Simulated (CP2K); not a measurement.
The system is HfO2.

```
Hf O
1.0
     5.11800    0.00000    0.00000
     0.00000    5.18570    0.00000
    -0.85866    0.00000    5.21387
Hf O
4 8
Direct
  0.27550 0.46030 0.70800
  0.72450 0.96030 0.79200
  0.72450 0.53970 0.29200
  0.27550 0.03970 0.20800
  0.07420 0.16840 0.84670
  0.92580 0.66840 0.65330
  0.92580 0.83160 0.15330
  0.07420 0.33160 0.34670
  0.44870 0.74190 0.98010
  0.55130 0.24190 0.51990
  0.55130 0.25810 0.01990
  0.44870 0.75810 0.48010
```

Program: CP2K 2026.2. Alike in all runs: task band structure; no spin polarisation; cell as given; k mesh 5 × 5 × 5.

Task: Order these runs on this cell by their pressure, lowest first.
A. level PBEsol; potentials or basis POTENTIAL_UZH Hf GTH-PBE-q12, O GTH-PBE-q6; TZVP-MOLOPT-PBE-GTH basis; smearing fermi-dirac 0.01 eV; EPS_DEFAULT 1.0E-10; NGRIDS 5; points a segment of the path (NPOINTS) 6; bands added on the path 2; CUTOFF of the grids 600 Ry
B. level PBE; potentials or basis POTENTIAL_UZH Hf GTH-PBE-q12, O GTH-PBE-q6; TZVP-MOLOPT-PBE-GTH basis; smearing fermi-dirac 0.05 eV; EPS_DEFAULT 1.0E-10; NGRIDS 4; points a segment of the path (NPOINTS) 10; bands added on the path 2; CUTOFF of the grids 600 Ry
C. level LDA; potentials or basis GTH_POTENTIALS Hf GTH-PADE-q12, O GTH-PADE-q6; TZVP-MOLOPT-PBE-GTH basis; smearing fermi-dirac 0.05 eV; EPS_DEFAULT 1.0E-9; NGRIDS 5; points a segment of the path (NPOINTS) 10; bands added on the path 6; CUTOFF of the grids 600 Ry
D. level r2SCAN; potentials or basis POTENTIAL_UZH Hf GTH-SCAN-q12, O GTH-SCAN-q6; TZVP-MOLOPT-SCAN-GTH basis; smearing fermi-dirac 0.01 eV; EPS_DEFAULT 1.0E-9; NGRIDS 4; points a segment of the path (NPOINTS) 6; bands added on the path 2; CUTOFF of the grids 850 Ry

Result: C (-36.6 GPa), D (-7.8 GPa), A (-5.7 GPa), B (0.0 GPa).

Caveats: the basis of atomic orbitals isn't converged, which shifts pressures, moduli and gaps; the pressure on the cell as given is tens of GPa (some runs); the potentials were made for another functional, which shifts forces and pressure (some runs).

Wall time of the runs with 12 atoms in the input: PBEsol band structure, 44 s; LDA band structure, 45 s; PBE band structure, 50 s; r2SCAN band structure, 67 s. They ran on 8 MPI ranks of Arm Neoverse V2. Launch command: `OMP_NUM_THREADS=1 mpirun -n 8 cp2k.psmp -i hfo2_bands.inp -o hfo2_bands.out`. Each time covers all that its run computed. The hosts were shared, so the times are rough.
